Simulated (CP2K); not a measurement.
**GaP in CP2K: the effect of functional**

Crystal: GaP.

```
Ga P
1.0
     3.84172    0.00000    0.00000
    -1.92086    3.32703    0.00000
     0.00000    0.00000    6.33293
Ga P
2 2
Direct
  0.33333 0.66667 0.00005
  0.66667 0.33333 0.50005
  0.33333 0.66667 0.37395
  0.66667 0.33333 0.87395
```

Measurements of this composition are mostly on another form, of space group No. 216.

Alike in all runs:

| Item | Value |
| --- | --- |
| Program | CP2K 2026.2 |
| Potentials or basis | POTENTIAL_UZH Ga GTH-PBE-q13, P GTH-PBE-q5; TZVP-MOLOPT-PBE-GTH basis |
| Density cutoff | 9184 eV |
| k mesh | 8 × 8 × 4 |
| Occupations | fermi-dirac, width 0.05 eV |
| Spin | no spin polarisation |

```tsv
functional	gap on the mesh (eV)	pressure (GPa)
PBE	1.37	2.9
LDA	?	?
PBEsol	1.24	0.3
OLYP	1.56	3.0
rev-vdW-DF2	1.30	2.3
HLE16	1.92	-9.2
M06-L	1.73	2.8
```

What does the run with functional LDA give?

gap on the mesh 1.15 eV; pressure -1.1 GPa.

Caveats: the basis of atomic orbitals isn't converged, which shifts pressures, moduli and gaps; the potentials were made for another functional, which shifts forces and pressure (some runs); the potentials were made for a functional far from this one (some runs).

A k mesh can miss the band edges.

Wall-clock times with 4 atoms in the input: LDA band structure, 72 s; PBEsol band structure, 74 s; PBE single point, 83 s; rev-vdW-DF2 single point, 89 s; OLYP single point, 1.7 min; HLE16 single point, 1.7 min; M06-L band structure, 3.4 min. They ran on one thread of Arm Neoverse V2. This isn't a like-for-like benchmark. The hosts were shared with other jobs.
